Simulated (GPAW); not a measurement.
The system is In3Sb.

```xyz
4
Lattice="4.8370 0.0000 0.0000 0.0000 4.8370 0.0000 0.0000 0.0000 4.8370" Properties=species:S:1:pos:R:3 pbc="T T T"
Sb    0.0000    0.0000    0.0000
In    0.0000    2.4185    2.4185
In    2.4185    0.0000    2.4185
In    2.4185    2.4185    0.0000
```

The cell comes from a database or a generator and needn't be the stable form of this composition.

```yaml
Program: GPAW 26.7.0
Task: relaxation of cell and atoms
Functional: PBEsol
Potentials_or_basis: PAW data sets generated in the run's folder for this functional
Cutoff: 600 eV
Basis: pw
k_mesh: 6 × 6 × 6
Occupations: fermi-dirac, width 0.05 eV
Spin: no spin polarisation
```

At the start: pressure -2.9 GPa; volume 28.29 Å³/atom.

How do energy, volume and symmetry change on relaxing?

Over 4 steps the energy falls by 18.7 meV/atom and the volume is 26.27 Å³/atom (-7.1 %); space group Pm-3m (No. 221, to 0.05 Å).

The path:
| step | energy change (eV) | largest force (eV/Å) | pressure (GPa) | volume (Å³) |
| --- | --- | --- | --- | --- |
| 1 | 0.0000 | 0.0000 | -2.87 | 113.17 |
| 2 | -0.0103 | 0.0000 | -2.69 | 112.55 |
| 3 | -0.0738 | 0.0000 | 0.31 | 104.33 |
| 4 | -0.0746 | 0.0000 | -0.03 | 105.10 |

Final structure:
```cif
data_structure
_symmetry_space_group_name_H-M 'P 1'
_symmetry_Int_Tables_number 1
_cell_length_a 4.7192
_cell_length_b 4.7192
_cell_length_c 4.7192
_cell_angle_alpha 90.000
_cell_angle_beta 90.000
_cell_angle_gamma 90.000
_cell_volume 105.10
loop_
_atom_site_label
_atom_site_type_symbol
_atom_site_fract_x
_atom_site_fract_y
_atom_site_fract_z
_atom_site_occupancy
Sb1 Sb 0.00000 0.00000 0.00000 1
In1 In 0.00000 0.50000 0.50000 1
In2 In 0.50000 0.00000 0.50000 1
In3 In 0.50000 0.50000 0.00000 1
```

Caveat: the real-space grid changes only in steps as the cell moves.

Time and hardware: the PBEsol cell relaxation behind this (4 atoms in its input) needed 3 min of wall time on one thread of Arm Neoverse V2. The host was shared with other jobs.
